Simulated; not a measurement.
PbSe, DFT, PBE, PAW with the program's default frozen-core files, scalar-relativistic, run on 1 thread of Intel(R) Xeon(R) 6975P-C (Granite Rapids) on a shared host.

The cell is COD entry 9008695, as deposited and not checked against the literature; nothing was relaxed. The listed cell was then made from it by scaling, straining or moving an atom.

Command: `dft run input.yaml --threads 1 --pin off --max-ram 3072MiB --backend cpu --events-out ev --progress --plain --runs-dir out`

```yaml
crystal:
  lattice:
    - [0.0, 3.1222074042, 3.1222074042]
    - [3.1222074042, 0.0, 3.1222074042]
    - [3.1222074042, 3.1222074042, 0.0]
  atoms:
    - { symbol: Pb, position: [0.0, 0.0, 0.0] }
    - { symbol: Se, position: [0.5, 0.5, 0.5] }
kpoints:
  mp_grid: { grid: [9, 9, 9] }
scf:
  occupations: { method: fermi_dirac, width: 0.01 }
hamiltonian:
  xc: pbe
  pseudopotentials: { kind: paw }
output:
  forces: true
  stress: true
  eigenvalues: true
  efg: { contact_densities: true }
  write_density: true
  write_potential: true
  elf: true
  volumetric_format: npy
```

(1) How large is the problem that the program sets up?

(2) Estimate the wall time and the peak memory.

Results:

(1) 35 irreducible k-points, 1243 plane waves at Γ, 19 bands.

(2) 3.1 s of wall time for 6 SCF iterations, with a peak of 0.47 GiB. Times on shared machines scatter by tens of per cent.
